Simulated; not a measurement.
MoSe2: moving Se off its site

MoSe2, P6_3/mmc, a = 3.276 Å, c = 12.732 Å. The program: PBE+D3(BJ), PAW, 420 eV, Γ-centred 12×12×2 mesh on 6 atoms, Gaussian smearing 0.05 eV; no spin polarisation.

```xyz
6
Lattice="3.2762 0.0000 0.0000 -1.6381 2.8373 0.0000 0.0000 0.0000 12.7318" Properties=species:S:1:pos:R:3 pbc="T T T"
Mo    0.0000    1.8915    3.1829
Mo    1.6381    0.9458    9.5488
Se    0.0000    1.8915    7.8743
Se    1.6381    0.9458    1.5084
Se    0.0000    1.8915   11.2234
Se    1.6381    0.9458    4.8575
```

Atom 3 (Se) moves by x along the unit vector (-0.500, -0.866, 0.000), with its periodic images; all else is held. y is the free energy of the cell over the start, F the force along the path summed over the moved atoms. Symmetry makes y even in x.

| x (Å) | y (meV) | F (eV/Å) |
| --- | --- | --- |
| -0.600 | 1425.7 | 4.35 |
| -0.200 | 167.7 | 1.67 |
| 0.000 | 0.0 | 0.00 |
| 0.100 | 42.1 | -0.84 |
| 0.300 | 374.8 | -2.47 |
| 0.400 | 659.3 | -3.21 |
| 0.500 | ? | ? |

Question: Fit y = c2 x² + c4 x⁴ to the energies of the other rows, give the force constant, and predict energy and force of the missing row.

Answer: Least squares on the rows shown. y = 4240.6 x² − 777.95 x⁴. The force constant is 2 c2 = 8.48 eV/Å² (for all images moving together, not for a lone atom). The force −dy/dx at the missing row is -3.85 eV/Å (computed -3.86). At x = 0.500 the fit asked for gives 1011.5 meV. The run gave 1013.8 meV, so the fit is 2.3 meV too low, a small miss on the scale of the series.

Cost: 7 runs of about 3.1 core-minutes in all, on AMD EPYC 9R45 (Zen 5) (shared hosts).